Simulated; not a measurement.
## AlTlF$_{4}$ (P4/mmm)

Computed with DFT r2SCAN, scalar-relativistic, plane waves, PAW.

Settings: cutoff 500 eV, Γ-centred mesh 6×6×4 on the computed 6-atom cell, Gaussian smearing of 0.02 eV; no spin polarisation.

The structure is relaxed at this level of theory with its symmetry kept. Whether it is the stable form of this composition wasn't checked.

It takes space group P4/mmm (No. 123, tetragonal). The conventional cell has a = 3.646 Å, b = 3.646 Å, c = 6.315 Å, α = 90.00°, β = 90.00°, γ = 90.00°. Al (site symmetry 4/mmm) is surrounded by 6 F at 1.77 to 1.82 Å. Around Tl (site symmetry 4/mmm) lie 8 F at 2.93 Å. F (site symmetry mmm) has 2 Al at 1.82 Å as nearest neighbours. F (site symmetry 4mm) has 1 Al at 1.77 Å as nearest neighbours.

| Property | Result |
| --- | --- |
| Volume per atom | 13.99 Å³ |
| Formation energy from the elements' standard states (uncorrected) | -3.256 eV/atom |
| Generalised Kohn–Sham band gap | 4.75 eV, indirect from R to X |
| Löwdin character of the top 1 eV of the valence band | Tl 6s 52 %, F 2p 44 % |
| Löwdin character of the lowest 1 eV of the conduction band | Tl 6p 83 % |
| Electron masses at the edge by Cartesian direction of the standard setting (m_e; degenerate bands sorted by energy; no spin-orbit coupling) | x: 0.85; y: 0.26; z: 1.9 |
| Hole masses at the edge by Cartesian direction of the standard setting (m_e; degenerate bands sorted by energy; no spin-orbit coupling) | x: 2.8; y: 0.58; z: 4.6 |
| Bulk modulus | 66 GPa |
| Its pressure derivative | 5.4 |
| Bader charges (e) | Al (1 in the cell) 2.65, Tl (1 in the cell) 0.90, F (2 in the cell) -0.90, F (2 in the cell) -0.87 |

Spin-orbit coupling is left out, which matters for the bands of heavy elements.

Timing: 11 of the runs behind this took 4.1 to 56 s of wall time each (median 26 s), on one thread (processor not recorded). Among them: r2SCAN fixed-volume relaxation (4 runs), 25 to 29 s each; r2SCAN cell relaxation, 44 s; r2SCAN single point, 56 s. Launch command of the longest: `dft run input.yaml --threads 1 --pin off --max-ram 2560MiB --backend cpu --events-out ev --progress --plain --runs-dir out`. This isn't a like-for-like benchmark. The program was a development build.
